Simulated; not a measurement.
# TiCo$_{3}$: a faulty run and its cure

Intended: TiCo$_{3}$, PBEsol, plane waves and PAW. The input:

```yaml
crystal:
  lattice:
    - [6.8294729363, 0.0, 0.0]
    - [0.0, 6.8294729363, 0.0]
    - [0.0, 0.0, 6.8294729363]
  atoms:
    - { symbol: Ti, position: [0.0, 0.0, 0.0], spin: -0.42 }
    - { symbol: Co, position: [0.0, 0.5, 0.5], spin: 1.21 }
    - { symbol: Co, position: [0.5, 0.0, 0.5], spin: 1.21 }
    - { symbol: Co, position: [0.5, 0.5, 0.0], spin: 1.21 }
basis:
  ecutwfc: 420
kpoints:
  mp_grid: { grid: [4, 4, 4] }
hamiltonian:
  xc: pbesol
scf:
  occupations: { method: gaussian, width: 0.1 }
  max_iter: 69
output:
  forces: true
  stress: true
  eigenvalues: true
  populations: true
magnetization:
  spin_polarized: true
```

Command:

```bash
dft run input.yaml --threads 1 --pin off --max-ram 2560MiB --backend cpu --events-out ev --progress --plain --runs-dir out
```

The program printed (HF is the Harris–Foulkes energy, dr2 the density residual in eV):

```text
k-points: 13 of 64
Initial density: read from a saved state, or passed on in memory by an earlier SCF of this step, an earlier step, the calling program or the single point that the run made first
Starting moments: Σ|m| = 4.05 μB on 4 of 4 sites; this step starts from the density that it was given
SCF 2 converged in 12 iterations: F = -17731.812123 eV  dr2 = 2.04e-8
SCF 3 converged in 4 iterations: F = -17731.812123 eV  dr2 = 2.21e-9
Symmetry: 8 space group operations
k-points: 18 of 64
an SCF from an earlier converged SCF that another search, or another magnetic order, replaced, along what its orbitals showed of its open shells (or to have them read), with 40 of the crystal's symmetry operations given up (18 k-points in place of 10), reached no lower state that the run goes on to. This is no proof of a minimum
Symmetry: 4 space group operations
k-points: 24 of 64
an SCF along what the orbitals of the run's state read of its open shells (or to have them read: on a GPU, or by another smearing), with 44 of the crystal's symmetry operations given up (24 k-points in place of 10), reached no lower state that the run goes on to. This is no proof of a minimum
SCF iter   2: HF=-17732.045110 eV  Δρ=4.05e-2 (↑4.81e-3 ↓4.05e-2) dr2=9.41e0  dr2_m=1.00e0  M=4.999 μB ∫|m|=9.585 μB
SCF iter   3: HF=-17731.839978 eV  Δρ=1.67e-2 (↑2.73e-3 ↓1.67e-2) dr2=1.25e0  dr2_m=1.58e-1  M=5.000 μB ∫|m|=12.061 μB
SCF iter   4: HF=-17731.800403 eV  Δρ=2.69e-3 (↑2.68e-4 ↓2.69e-3) dr2=3.14e-2  dr2_m=4.60e-3  M=4.998 μB ∫|m|=11.403 μB
an SCF along what the orbitals of the run's state read of its open shells (or to have them read: on a GPU, or by another smearing), with 44 of the crystal's symmetry operations given up (24 k-points in place of 10), reached no lower state that the run goes on to. This is no proof of a minimum
SCF converged after 4 iterations
Stability not told: the SCF's own minimisation came to no verdict on its close; the lowest value that the minimisation read is 1.1e-2 (residual 8.8e-4): no lower mode is shown, and none is ruled out
Magnetization: 4.9972 μB (33.9986 up, 29.0014 down)
Absolute magnetization: 11.4873 μB (∫|ρ↑−ρ↓|, with the PAW one-centre terms)
Per-site moments (μB) at R_I (Å): [(-2.9858, 1.9920), (2.7299, 1.9920), (2.7299, 1.9920), (2.7299, 1.9920)]
Free energy (F): -17731.812123 eV
E sigma→0 (E₀):  -17731.769139 eV
Entropy (-TS):   -0.085968 eV (-21.492 meV/atom)
Fermi energy:    -0.465284 eV
--- Forces (eV/Å), atoms counted from 1 ---
  atom   1  Ti     0.00000000     0.00000000     0.00000000
  atom   2  Co     0.00000000     0.00000000    -0.00000000
  atom   3  Co     0.00000000    -0.00000000     0.00000000
  atom   4  Co     0.00000000    -0.00000000     0.00000000
--- Stress (GPa, compression-positive) ---
       -2.425374       0.028214       0.028214
        0.028214      -2.425374       0.028214
        0.028214       0.028214      -2.425374
  P = ⅓ Tr σ = -2.4254 GPa (-24.254 kbar)
```

Problem. What is the cause?
A. A functional's name that the program doesn't know
B. Lattice vectors in bohr read as angstrom
C. An unconverged density accepted at the iteration limit
D. An atom left out of the cell, with fixed occupations
E. Starting moments without spin polarisation

Solution. B. Every length is 1.89 times too long, so the atoms are nearly free. The cure is the vectors in angstrom.

The change to the input (which also takes the mesh and iteration limit and starting moments of the reference run):

```diff
 crystal:
   lattice:
-    - [6.8294729363, 0.0, 0.0]
-    - [0.0, 6.8294729363, 0.0]
-    - [0.0, 0.0, 6.8294729363]
+    - [3.614, 0.0, 0.0]
+    - [0.0, 3.614, 0.0]
+    - [0.0, 0.0, 3.614]
   atoms:
-    - { symbol: Ti, position: [0.0, 0.0, 0.0], spin: -0.42 }
-    - { symbol: Co, position: [0.0, 0.5, 0.5], spin: 1.21 }
-    - { symbol: Co, position: [0.5, 0.0, 0.5], spin: 1.21 }
-    - { symbol: Co, position: [0.5, 0.5, 0.0], spin: 1.21 }
+    - { symbol: Ti, position: [0.0, 0.0, 0.0], spin: -0.41 }
+    - { symbol: Co, position: [0.0, 0.5, 0.5], spin: 1.22 }
+    - { symbol: Co, position: [0.5, 0.0, 0.5], spin: 1.22 }
+    - { symbol: Co, position: [0.5, 0.5, 0.0], spin: 1.22 }
 kpoints:
-  mp_grid: { grid: [4, 4, 4] }
+  mp_grid: { grid: [12, 12, 12] }
 scf:
-  max_iter: 69
```

The mended run converges, with site moments (μB) Ti -0.38, Co +1.10 (×3), a pressure of -10.27 GPa. The faulty run's energy lay 5.54 eV per atom higher. The faulty run also carried warnings: stability check not made.

Time of the mended run: 40 s on 1 thread of Intel(R) Xeon(R) Platinum 8259CL CPU @ 2.50GHz (Skylake/Cascade Lake), on a shared host, peak memory 0.65 GiB.